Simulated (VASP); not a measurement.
The system is TiPbO3.

```xyz
5
Lattice="3.9690 0.0000 0.0000 0.0000 3.9690 0.0000 0.0000 0.0000 3.9690" Properties=species:S:1:pos:R:3 pbc="T T T"
Pb    0.0000    0.0000    0.0000
Ti    1.9845    1.9845    1.9845
O     0.0000    1.9845    1.9845
O     1.9845    1.9845    0.0000
O     1.9845    0.0000    1.9845
```

Measurements of this composition are mostly on another form, of space group No. 99.

| Property | Result |
| --- | --- |
| Program | VASP 6.6.1 |
| Task | relaxation of cell and atoms |
| Functional | LDA |
| Potentials or basis | VASP PAW LDA potentials, release 64 (Pb_d, Ti_sv, O) |
| Cutoff | 600 eV |
| k mesh | 7 × 7 × 7 |
| Occupations | fermi-dirac, width 0.05 eV |
| Spin | no spin polarisation |

At the start: pressure -11.1 GPa; volume 12.51 Å³/atom.

Problem. Where does the relaxation end?

Solution. Over 4 steps the energy falls by 27.6 meV/atom and the volume is 11.75 Å³/atom (-6.1 %); space group Pm-3m (No. 221, to 0.05 Å).

The path:
```
step  energy change (eV)  largest force (eV/Å)  pressure (GPa)  volume (Å³)
   1              0.0000                0.0000          -11.09        62.53
   2              0.0334                0.0000           15.58        55.02
   3             -0.1379                0.0000           -0.16        58.80
   4             -0.1380                0.0000            0.09        58.73
```

Final structure:
```xyz
5
Lattice="3.8871 0.0000 0.0000 0.0000 3.8871 0.0000 0.0000 0.0000 3.8871" Properties=species:S:1:pos:R:3 pbc="T T T"
Pb    0.0000    0.0000    0.0000
Ti    1.9435    1.9435    1.9435
O     0.0000    1.9435    1.9435
O     1.9435    1.9435    0.0000
O     1.9435    0.0000    1.9435
```

The LDA cell relaxation behind this (5 atoms in its input) took 86 s of wall time on one MPI rank of Intel Xeon Platinum 8488C (Sapphire Rapids). Command: `mpirun -np 1 vasp_std > vasp.out`. The host was shared with other jobs.
